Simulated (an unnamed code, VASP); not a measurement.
## Zn35CuHO36 (Cu-H pair in ZnO) in two plane-wave programs

Wanted: the spread between two codes on one cell, functional and k mesh. The cell is taken from a series of runs on this material, whose earlier steps may have relaxed, scaled, displaced or heated it; both programs get it as it stands.

Program: the unnamed code. Level of theory: plane waves, with VASP 6.6.1 beside it; r2SCAN. Results are calculated unless marked as measured.

### Step 1. The structure

The cell holds 73 atoms: 35 Zn, 36 O, 1 Cu and 1 H. Cell: a = 9.706 Å, b = 9.706 Å, c = 10.422 Å, α = 90.0°, β = 90.0°, γ = 120.0°. It derives from ZnO (ZnO (P6_3mc)). Nearest the centre at fractional (0.521, 0.375, 0.481): H73 at 0.51 Å, Cu72 at 1.33 Å, O49 at 1.56 Å, O53 at 2.21 Å, O65 at 2.42 Å, O54 at 2.45 Å, Zn16 at 2.84 Å, Zn4 at 2.85 Å.

### Step 2. VASP: single point, r2SCAN

With cell and atoms fixed, the geometry can't cause a difference; cores, projectors, grids and the points listed under the comparison can.

Lines of VASP's logs that name or quote its potential files are left out.

INCAR reads:

```
SYSTEM = Zn35CuHO36
PREC = Accurate
ENCUT = 580
EDIFF = 1E-06
NELM = 120
ISMEAR = -1
SIGMA = 0.01
LREAL = Auto
ALGO = Normal
METAGGA = R2SCAN
LASPH = .TRUE.
NBANDS = 376
LORBIT = 11
LWAVE = .FALSE.
LCHARG = .FALSE.
ISIF = 2
ISYM = 0
GGA_COMPAT = .FALSE.
EFERMI = MIDGAP
LMIXTAU = .TRUE.
NCORE = 2
```

POSCAR reads:

```
Zn35CuHO36
1.0
    9.7058587875      0.0000000000      0.0000000000
   -4.8529293937      8.4055202755      0.0000000000
    0.0000000000      0.0000000000     10.4220577937
Zn O Cu H
35 36 1 1
Direct
    0.1098473161      0.2224716493      0.2496887061
    0.2189356764      0.1098406583      0.9984165655
    0.1092953665      0.2240304696      0.7502288438
    0.2097735139      0.1049378691      0.5026363259
    0.1104842103      0.5544584941      0.2513244497
    0.2207947183      0.4444015789      0.0024645692
    0.1097108817      0.5568002530      0.7497083844
    0.2292099705      0.4462412631      0.4996880311
    0.1088996775      0.8864495835      0.2491064950
    0.2218643181      0.7770288413      0.0004394084
    0.1112801998      0.8892003062      0.7504777323
    0.2225885001      0.7752324241      0.4993178835
    0.4416910147      0.2187011439      0.2347857660
    0.5556983294      0.1095779032      0.9984912752
    0.4411262611      0.2207532592      0.7515878415
    0.5594258966      0.1047061760      0.5018078275
    0.4455595696      0.5529623800      0.2549496868
    0.5536797951      0.4450292895      0.9953132025
    0.4376572717      0.5601833138      0.7531261639
    0.4435294404      0.8857646129      0.2502470870
    0.5554942858      0.7781697158      0.0020497513
    0.4433029626      0.8898121377      0.7500574332
    0.5557307460      0.7721552542      0.4990014858
    0.7772843633      0.2229259866      0.2490569468
    0.8879204118      0.1110715932      0.9998784117
    0.7770833242      0.2240921721      0.7494892969
    0.8887598995      0.1137641670      0.4997525997
    0.7752528750      0.5551221838      0.2429177250
    0.8893491098      0.4441548905      0.9995695696
    0.7794361360      0.5581311030      0.7533004006
    0.8897813800      0.4463738888      0.4996235787
    0.7772287843      0.8892742692      0.2501061173
    0.8886871131      0.7794857093      0.9989463508
    0.7763594279      0.8901607917      0.7494123310
    0.8922249252      0.7830548564      0.4995879895
    0.2175078648      0.1083571040      0.1882260493
    0.1103928033      0.2227275767      0.4396014837
    0.2201067776      0.1115717798      0.6902458644
    0.1099149435      0.2227961795      0.9397179292
    0.2226615044      0.4443334786      0.1913642533
    0.1123125875      0.5536864797      0.4406738192
    0.2186435964      0.4447234783      0.6897617283
    0.1108418592      0.5556912224      0.9394589046
    0.2215537763      0.7767745508      0.1901087914
    0.1130992823      0.8882831760      0.4389154864
    0.2218960860      0.7788496560      0.6892438733
    0.1108465335      0.8880564505      0.9395236758
    0.5553427605      0.1077845198      0.1885876675
    0.4312540889      0.2000046062      0.4299445290
    0.5539556920      0.1125752765      0.6895910486
    0.4423629377      0.2196885511      0.9419653860
    0.5532097601      0.4415918226      0.1859935507
    0.4477659603      0.5525741330      0.4415539625
    0.5477457285      0.4453219961      0.7088555567
    0.4418641440      0.5570824282      0.9424898551
    0.5552189612      0.7756752145      0.1910709849
    0.4450347491      0.8864407422      0.4399801572
    0.5547612601      0.7803453626      0.6896293042
    0.4435739297      0.8879566413      0.9395219616
    0.8878925471      0.1113584024      0.1895022639
    0.7771973424      0.2240450802      0.4390979813
    0.8874536119      0.1124562367      0.6894032900
    0.7772347782      0.2223276706      0.9388896277
    0.8892447119      0.4439492328      0.1885870614
    0.7937258724      0.5662167388      0.4286925910
    0.8880659659      0.4458489813      0.6900177999
    0.7785196939      0.5563656163      0.9420091724
    0.8883021924      0.7794126030      0.1877865288
    0.7794331683      0.8924021743      0.4398200686
    0.8901009498      0.7810367440      0.6905611227
    0.7766787641      0.8894727247      0.9391866299
    0.6239096162      0.5083404550      0.5415010216
    0.4894374445      0.3214093483      0.4585325464
```

KPOINTS reads:

```
Points of the shifted mesh
1
Reciprocal
 0.2500000000  0.2500000000  0.2500000000 1
```

PAW data sets: Zn, O, Cu and H (PBE family, release 64).

Run with:

```console
mpirun -np 8 vasp_std
```

Numbers of over 12 decimals in the logs are rounded to 6 here.

What it wrote:

```text
[banner, memory and clock lines left out]
running    8 mpi-ranks, on    1 nodes
[...]
|                                                                             |
|               ----> ADVICE to this user running VASP <----                  |
|                                                                             |
|     You enforced a specific xc type in the INCAR file but a different       |
|     [... a line on the potential file left out ...]
|     I HOPE YOU KNOW WHAT YOU ARE DOING!                                     |
|                                                                             |

 LDA part: xc-table for (None), standard interpolation
 POSCAR, INCAR and KPOINTS ok, starting setup
[...]
entering main loop
       N       E                     dE             d eps       ncg     rms          rms(c)
DAV:   1     0.102133428839E+05    0.10213E+05   -0.29799E+05   752   0.278E+03
DAV:   2     0.195335722279E+04   -0.82600E+04   -0.79142E+04   752   0.791E+02
DAV:   3    -0.438955011731E+03   -0.23923E+04   -0.22636E+04   752   0.323E+02
DAV:   4    -0.821649188125E+03   -0.38269E+03   -0.37316E+03   848   0.132E+02
[...]
DAV:  19    -0.657459665563E+03   -0.24638E-03   -0.27737E-04  1032   0.840E-02    0.344E-02
DAV:  20    -0.657459707067E+03   -0.41504E-04   -0.11743E-04   928   0.375E-02    0.355E-02
DAV:  21    -0.657459706386E+03    0.68180E-06   -0.95059E-06   912   0.207E-02
   1 F= -.65745971E+03 E0= -.65745971E+03  d E =0.000000E+00
```

OUTCAR, selected parts (step 2):

```text
  FREE ENERGIE OF THE ION-ELECTRON SYSTEM (eV)
  ---------------------------------------------------
  free  energy   TOTEN  =      -657.4597063856 eV

  energy  without entropy=     -657.4597063856  energy(sigma->0) =     -657.45970639

[... 1 further part left out ...]
```

The run ends at a pressure of 1.43 GPa, with forces up to 2.0 eV/Å.

(Continued in part 2 of 2.)

[Lines on the potential files, build, host, timing and source positions are cut from VASP's logs without a mark.]

[Logs are printed without paths, hosts, clocks, repeated set-up lines and the standing remarks that a program may print on its own settings, such as how far it seeks lower states.]

[Hosts, paths, dates, database ids (printed as entryN), source tags and the programs' standing remarks are cut or masked in the printed files.]

[VASP runs that did not converge can be left out without a line of their own.]
